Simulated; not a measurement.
# FeBO$_{3}$, several self-consistent solutions

```
CELL_PARAMETERS angstrom
2.31300 1.33541 4.83100
-2.31300 1.33541 4.83100
0.00000 -2.67082 4.83100
ATOMIC_POSITIONS crystal
Fe 0.00000 0.00000 0.00000
Fe 0.50000 0.50000 0.50000
B 0.25000 0.25000 0.25000
B 0.75000 0.75000 0.75000
O 0.54810 0.95190 0.25000
O 0.25000 0.54810 0.95190
O 0.95190 0.25000 0.54810
O 0.45190 0.04810 0.75000
O 0.75000 0.45190 0.04810
O 0.04810 0.75000 0.45190
```

All energies were calculated with an electronic-structure code (PBE; 420 eV; 6×6×6 Γ-centred mesh; fermi-dirac occupations of width 0.050 eV). The atoms are fixed and numbered as listed; spin is collinear, without spin-orbit coupling.

The cycle has several fixed points for this cell. Moments (μB):

```tsv
state	Fe1	Fe2	other atoms together	size of the net moment a cell
A	3.68	-3.68	0.00	0.00
B	0.00	0.00	0.00	0.00
C	3.77	3.77	0.96	9.59
```

Site moments are taken in small spheres that don't touch (radius about 0.4 of the atom's shortest bond), so those of the magnetic atoms read low, and they needn't add up to the net moment. State B was run without spin polarisation.

Task: Rank the states by energy at zero smearing.

Result: State A (antiparallel, compensated) is lowest; C (parallel moments) lies 59 meV above it, B (without moments) lies 162 meV above it, all counted an atom of the cell.

Task: How much does the cell gain by forming moments?

Result: 162 meV an atom of the cell, or 809 meV for each Fe atom, against state B, which has none. A run without spin would miss this and give wrong energies and forces. That state isn't the paramagnet, which keeps its moments, so this is no ordering energy.

The cell is that of a Crystallography Open Database entry, unchanged.

Caveats: only orders that fit this cell and collinear spins were tried, so the true order may need a larger cell or canted moments; atoms and cell are not relaxed, and each state would relax in its own way; semilocal functionals without U often misplace the states of 3d oxides, halides and chalcogenides; the k mesh is coarse, so differences of a few meV are uncertain where a state is a metal; one start a pattern, so a lower state of the same pattern may exist.
